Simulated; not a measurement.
## YbSi2Ni2, a database entry at a rescaled volume

```
Ni Si Yb
1.0
    -1.94726    1.94726    4.74982
     1.94726   -1.94726    4.74982
     1.94726    1.94726   -4.74982
Ni Si Yb
2 2 1
Direct
  0.75000 0.25000 0.50000
  0.25000 0.75000 0.50000
  0.37500 0.37500 0.00000
  0.62500 0.62500 0.00000
  0.00000 0.00000 0.00000
```

Method: PBE, collinear spin; PAW, plane waves to 420 eV, 6×6×6 Γ-centred mesh, fermi-dirac occupations (width 0.1126 eV), atoms fixed.

The state carries no moments; the state need not be the lowest.

Q: Is the cell too large or too small?

A: The pressure is 5.3 GPa (compression positive), so with the atoms held at these fractions the cell would first expand.

Q: Metal or insulator?

A: It is a metal, with about 4.3 states/eV a cell as the mean within 0.25 eV of the Fermi level, mostly Ni d (37 %), Yb f (22 %) and Si p (20 %).

Q: Which element gives electrons and which takes them?

A: Bader charges in e: Yb +1.41, Si -0.15, Ni -0.56. In the mean Yb gives up most and Ni takes most.

Q: What is the formation energy?

A: -0.73 eV an atom against the elements' usual phases (free molecules for gases, crystals otherwise, with no correction for O₂ or N₂), so it is bound against them; other compounds may still compete. Relaxing would lower it.

Q: Which atom feels the largest force, and which way?

A: The largest is on Si3 (and as large on other atoms): 0.11 eV/Å, components (0.00, 0.00, -0.11). It makes 59° with the line to a nearest neighbour, Ni1 at 2.28 Å.

Origin: a database entry at a rescaled volume. Caveats: the input typed no starting moments; the k mesh is coarse if the cell is a metal; f levels without a U or exact exchange are poorly placed.

Cost: the run behind this (5 atoms in its input) took 94 s on one thread (processor not recorded). The program was a development build.
